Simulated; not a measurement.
**ReB$_{2}$: how the free axis answers a strain**

ReB$_{2}$, P6_3/mmc, a = 2.902 Å, c = 7.464 Å. The structure is a COD entry; whether it is the stable form wasn't checked. The program: r2SCAN, PAW, 500 eV, Γ-centred 12×12×6 mesh on 6 atoms, Gaussian smearing 0.10 eV; no spin polarisation. Series: biaxial strain in the a-b plane, c and atoms relaxed; x is the strain in per cent. y is the change of c in per cent of 7.464 Å.

| x (%) | y (%) |
| --- | --- |
| -3.0 | ? |
| -2.0 | 0.49 |
| -1.0 | 0.23 |
| 0.0 | 0.00 |
| 1.0 | -0.24 |
| 2.0 | -0.47 |
| 3.0 | -0.70 |

Question: Fit y = c1 x + c2 x² to the other rows, say what c1 measures, and predict the missing y.

Answer: Least squares on the rows shown. y = −0.2391 x + 0.001964 x². With no stress along c, c1 = −2C13/C33 = -0.239. At x = -3.0 the fit asked for gives 0.73 %. The run gave 0.75 %, so the fit is 0.02 % too low, a small miss on the scale of the series.

Spin–orbit coupling is left out, which can shift energies with elements as heavy as these.

Wall time of the runs with 6 atoms in the input, where recorded: r2SCAN single point, 11 s; r2SCAN cell relaxation (6 runs), 58 to 69 s each. They ran on one thread of Intel Xeon Platinum 8259CL (Skylake/Cascade Lake). This isn't a like-for-like benchmark. The hosts were shared with other jobs. The program was a development build.
